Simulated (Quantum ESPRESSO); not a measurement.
Si, 2 atoms in the cell. The typed cell holds 2 atoms: a = 2.653 Å, b = 2.653 Å, c = 4.191 Å, α = 80.64°, β = 80.64°, γ = 75.66°. 

| Quantity | Value |
| --- | --- |
| Program | Quantum ESPRESSO 7.5 |
| Task | single point |
| Functional | LDA |
| Potentials or basis | JTH 2.0 LDA |
| Cutoff | 490 eV |
| Density cutoff | 2939 eV |
| k mesh | 10 × 10 × 7 |
| Occupations | cold, width 0.136 eV |
| Spin | no spin polarisation |
| Form of the LDA correlation | PW92 |
| Mixing beta | 0.5 |
| Most SCF iterations | 120 |
| SCF threshold | 4e-10 Ry |

Potentials or basis: JTH 2.0 LDA.

Command:

```console
$ OMP_NUM_THREADS=1 pw.x -in pw.in > pw.out
```

Hardware: 1 thread of Intel(R) Xeon(R) 6975P-C (Granite Rapids), with other jobs on the host.

**Question.** How long does it take, and how much memory?

**Answer.** It took 12 s on 1 thread of Intel(R) Xeon(R) 6975P-C (Granite Rapids), with other jobs on the host, peak memory 0.07 GiB. Counts: scf iterations 9, k pools 1, bands 9, k points 352, g dense 10145.
